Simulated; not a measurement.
## CsBrF6: settings compared

Input:

```yaml
crystal:
  lattice:
    - [5.260357, 0.0, 0.0]
    - [-0.595577, 5.226533, 0.0]
    - [-0.595577, -0.667302, 5.183761]
  atoms:
    - { symbol: F, position: [0.0778, 0.8089, 0.7042] }
    - { symbol: F, position: [0.7042, 0.0778, 0.8089] }
    - { symbol: F, position: [0.8089, 0.7042, 0.0778] }
    - { symbol: F, position: [0.9222, 0.1911, 0.2958] }
    - { symbol: F, position: [0.2958, 0.9222, 0.1911] }
    - { symbol: F, position: [0.1911, 0.2958, 0.9222] }
    - { symbol: Cs, position: [0.5, 0.5, 0.5] }
    - { symbol: Br, position: [0.0, 0.0, 0.0] }
  symmetry: { tolerance: 0.0003 }
kpoints:
  mp_grid: { grid: [4, 4, 4], shift: [0, 0, 0] }
magnetization:
  spin_polarized: false
scf:
  occupations: { method: fermi_dirac }
hamiltonian:
  pseudopotentials: { kind: paw }
  xc: pbe
basis:
  ecutwfc: 420
output:
  forces: true
  stress: true
  eigenvalues: true
```

Run with:

```bash
dft run input.yaml --threads 1 --pin off --max-ram 2560MiB --backend cpu --events-out ev --progress --plain --runs-dir out
```

Origin of the cell: a database entry, scaled a little.

The smearing width isn't typed, so it takes its default of 0.1 eV.

Output of this run (shortened):

```
Warning: crystal.lattice misses the space group found at crystal.symmetry.tolerance 3.0e-4 in a digit that the deck types, which is why this is a warning: making the lattice exact moves one o […]
Pseudopotentials: kind: paw
Pseudopotential: F, paw, valence charge 7, recommended cutoff 420 eV (normal), F.paw
Pseudopotential: Cs, paw, valence charge 9, recommended cutoff 420 eV (normal), Cs.paw
Pseudopotential: Br, paw, valence charge 7, recommended cutoff 420 eV (normal), Br.paw
Functional definition: PBE
  exchange = pbe_x(kappa = kappa, mu = beta*pi^2/3)
  correlation = pbe_c(beta = beta)
Crystal: 8 atoms, lattice volume = 142.519 Å³
Basis set: ecut = 420 eV, 2793 PW (Γ), exchange–correlation on 72×72×72 points (8 copies of the dense FFT grid, shifted against one another)
Bands: 37, of which v1, the nominal top of the filled ones, is band 29 counted from 1 (28 counted from 0)
Symmetry: 6 space group operations
[… 8 lines left out …]
Initial density: superposition of atomic densities (neutral atoms: chi_scale 0, normalization atom), corrected by the library's trained network
Functional: x = pbe(κ = 0.804, μ = 0.219515), c = pbe(β = 0.066725)
SCF iter   1: F=—  HF=-13299.675544 eV  Δρ=2.56e-3  dr2=8.67e-3  defer=5
SCF iter   2: F=—  HF=-13299.677922 eV  Δρ=1.27e-3  dr2=1.92e-3  defer=10
SCF iter   3: F=—  HF=-13299.678103 eV  Δρ=5.90e-4  dr2=6.29e-4
SCF iter   4: F=—  HF=-13299.678205 eV  Δρ=1.55e-4  dr2=4.43e-5
SCF iter   5: F=—  HF=-13299.678217 eV  Δρ=3.18e-5  dr2=1.85e-6
SCF iter   6: F=—  HF=-13299.678218 eV  Δρ=9.38e-6  dr2=1.02e-7
SCF iter   7: F=-13299.678218 eV  HF=-13299.678218 eV  Δρ=1.39e-6  dr2=1.98e-9
SCF 1 converged in 7 iterations: F = -13299.678218 eV  dr2 = 1.98e-9
SCF converged after 7 iterations
Free energy (F): -13299.678218 eV
Harris-Foulkes:  -13299.678218 eV  (|F-HF|=2.04e-9)
Internal energy: -13299.678218 eV  (E = F + TS)
E sigma→0 (E₀):  -13299.678218 eV
Fermi energy:    3.214628 eV
--- Per-component energies (eV) ---
  E_band       = -396.971093
  E_kinetic    = 1502.364482
  E_local      = -4791.605067  (includes V_loc(G=0)·N_el)
  E_nonlocal   = 542.050651
  E_hartree    = 1807.123826
  E_xc         = -910.571738
  E_vxc        = -835.865717  (∫ρ·V_xc dr)
  E_paw        = -8516.990304  (= ΣΔE_a)
  E_vpaw       = -428.173973  (= ΣTr[D̂ρ^β])
  E_aug_tail   = 0.012256  (compensation charges beyond the density's cutoff)
  E_ewald      = -2932.062324
  E_smearing   = -0.000000  (= −TS)
  Σ components = -13299.678218   (vs F -13299.678218, Δ=0.00e0)
--- Forces (eV/Å), atoms counted from 1 ---
  atom   1  F      0.247245    -0.289867    -0.548832
  atom   2  F     -0.532063     0.188215    -0.357567
  atom   3  F     -0.315996    -0.571515     0.141022
  atom   4  F     -0.247245     0.289867     0.548832
  atom   5  F      0.532063    -0.188215     0.357567
  atom   6  F      0.315996     0.571515    -0.141022
  atom   7  Cs     0.000000    -0.000000     0.000000
  atom   8  Br     0.000000     0.000000     0.000000
  max |Σ_I F_I| component: 1.11e-16 eV/Å
--- Stress (GPa, compression-positive) ---
        4.298413       0.005415       0.006158
        0.005416       4.299647       0.006899
        0.006157       0.006899       4.301424
  P = ⅓ Tr σ = 4.2998 GPa (42.998 kbar)
```

The same input was run again with these changes:

1. `scf.occupations.method` fermi_dirac → gaussian; `scf.occupations.width` default → 0.3; typed moments: none
2. `basis.ecutwfc` 420 → "600 eV"; `scf.eigensolver.kind` default → davidson; `basis.precision` default → f64
3. `basis.ecutrho_ratio` default → 12
4. `kpoints.mp_grid.shift` [0, 0, 0] → [0.5, 0.5, 0.5]; `basis.ecutwfc` 420 → "800 eV"; `hamiltonian.pseudopotentials` { kind: paw } → { kind: paw, source: jth }

```
 run        end  SCF iterations  P (GPa)  max force component (eV/Å)  moment (μB)  ΔE(σ→0) (meV/atom)
base  converged               7     4.30                       0.572            –                   0
   1  converged               6     4.30                       0.572            –                0.00
   2  converged               6     4.30                       0.571            –               -4.56
   3  converged               7     4.30                       0.572            –               -0.01
   4  converged               9     4.94                       0.695            –                   –
```

Energies are compared only where functional, datasets, charge and starting cell are the same.

Run 1: wide smearing.
Run 4: the cutoff lies below the datasets' advice.

Time of the base run: 1.5 s on 1 thread of AMD EPYC 9R45 96-Core Processor (Zen 5) (shared host), peak memory 0.52 GiB, from the program's own first density.
